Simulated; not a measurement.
SrGa4, a database entry at a rescaled volume

```
Sr Ga
1.0
     0.00000    4.42726    0.00000
     4.42726    0.00000    0.00000
     2.21363    2.21363   -5.35958
Sr Ga
1 4
Direct
  0.00000 0.00000 0.00000
  0.38000 0.38000 0.24000
  0.62000 0.62000 0.76000
  0.75000 0.25000 0.50000
  0.25000 0.75000 0.50000
```

Method: r2SCAN, no spin polarisation; PAW, plane waves to 500 eV, 6×6×6 Γ-centred mesh, methfessel-paxton occupations (width 0.0626 eV), atoms fixed.

What is the formation energy?

-0.48 eV an atom against the elements' usual phases (free molecules for gases, crystals otherwise, with no correction for O₂ or N₂), so it is bound against them; other compounds may still compete. Relaxing would lower it.

What does the stress say?

The pressure is 0.0 GPa (compression positive), so with the atoms held at these fractions the cell is close to zero pressure.

Metal or insulator?

It is a metal, with about 0.71 states/eV a cell as the mean within 0.25 eV of the Fermi level, mostly Ga p (73 %) and Ga s (17 %).

How is the charge shared?

Bader charges in e: Sr +1.38, Ga -0.44 to -0.25. In the mean Sr gives up most and Ga takes most.

Describe some of the short contacts.

Ga–Ga at 2.57 Å: least valence density 0.35 e/Å³ and ELF 0.63 there. Sr–Ga at 3.38 Å: least valence density 0.09 e/Å³ and ELF 0.08 there. Both are smooth PAW fields, read partly inside the augmentation spheres.

Origin: a database entry at a rescaled volume.

Timing: the run behind this (5 atoms in its input) needed 93 s on one thread (processor not recorded). The program was a development build.
